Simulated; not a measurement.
# Two runs on BeNi

The cell is the one relaxed in the Materials Project (mp-1033), not relaxed further here; entries there can be hypothetical. The listed cell was then made from it by scaling, straining or moving an atom.

First run: DFT, PBEsol, all-electron PAW with datasets made for the crystal, scalar-relativistic.

Command: `dft run input.yaml --threads 1 --pin off --max-ram 2048MiB --backend cpu --events-out ev --progress --plain --runs-dir out` The run took 8.3 s on 1 thread of Arm Neoverse V2, with other jobs on the host.

```yaml
crystal:
  lattice:
    - [2.543143667, 0.0, 0.0]
    - [0.0, 2.543143667, 0.0]
    - [0.0, 0.0, 2.543143667]
  atoms:
    - { symbol: Be, position: [0.0, 0.0, 0.0] }
    - { symbol: Ni, position: [0.5, 0.5, 0.5] }
kpoints:
  mp_grid: { grid: [14, 14, 14] }
scf:
  occupations: { method: fermi_dirac, width: 0.03 }
hamiltonian:
  xc: pbesol
  pseudopotentials: { kind: all_electron, datasets: crystal }
output:
  forces: true
  stress: true
  eigenvalues: true
  efg: { contact_densities: true }
```

Result: converged; pressure 10.07 GPa; no gap on the k mesh; 10 SCF iterations.

Spin polarisation is left out, and whether a magnetic state lies lower isn't shown here.

The input is then changed:

```diff
@@ -11,4 +11,5 @@
 scf:
   occupations: { method: fermi_dirac, width: 0.03 }
+  convergence: { dr2_threshold: 1.0e-05 }
 hamiltonian:
   xc: pbesol
```

(1) What does the second run give?

Results:

(1) It converged; pressure 10.08 GPa; no gap on the k mesh; 8 SCF iterations.
